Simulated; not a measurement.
The system is CrCuSe2.

```xyz
4
Lattice="1.8380 1.0612 6.4567 -1.8380 1.0612 6.4567 0.0000 -2.1223 6.4567" Properties=species:S:1:pos:R:3 pbc="T T T"
Se    0.0000    0.0000    5.0556
Se    0.0000    0.0000   14.3144
Cu    0.0000    0.0000   16.5807
Cr    0.0000    0.0000    0.0000
```

Base run:

```yaml
Program: an electronic-structure code
Functional: r2SCAN
Potentials_or_basis: all-electron LAPW, scalar-relativistic
Cutoff: 351 eV
Density_cutoff: 1403 eV
Basis_error_allowed: 0.002 eV/atom
k_mesh: 9 × 9 × 9
Occupations: fermi-dirac, width 0.05 eV
Spin: collinear spin, ferromagnetic start
Starting_moments: "[0.0, 0.0, 0.6, 3.0] μB"
```

Its results: band gap on the k mesh 0.29 eV, indirect (least direct gap 0.94 eV); pressure 0.9 GPa; net moment 3.00 μB per cell; site moments Se -0.05, -0.10; Cu -0.02; Cr +2.91 μB; largest force 0.939 eV/Å.

Question: The run is repeated on the same cell with these changes: functional from r2SCAN to PBEsol. What comes out?

Answer: Band gap on the k mesh 0.11 eV, indirect (least direct gap 0.46 eV); pressure -2.7 GPa; net moment 3.00 μB per cell; site moments Se -0.03, -0.08; Cu -0.00; Cr +2.80 μB; largest force 0.808 eV/Å.

r2SCAN gives the wider gap, since meta-GGAs in the generalised Kohn-Sham scheme recover part of the derivative discontinuity.

Caveats: only a ferromagnetic start was run, and an antiferromagnetic order may lie lower in energy.

A k mesh can miss the band edges.

Not every run made on this cell is shown here.

Wall time of the runs with 4 atoms in the input: PBEsol band structure, 3.6 min; r2SCAN band structure, 4.3 min. They ran on 4 threads of Intel Xeon at 2.5 GHz (Skylake/Cascade Lake). Launch command: `dft run input.yaml --threads 4 --pin off --max-ram 12288MiB --backend cpu --events-out ev --progress --plain --runs-dir out`. Each time covers all that its run computed. The hosts were shared, so the times are rough. The program was a development build.
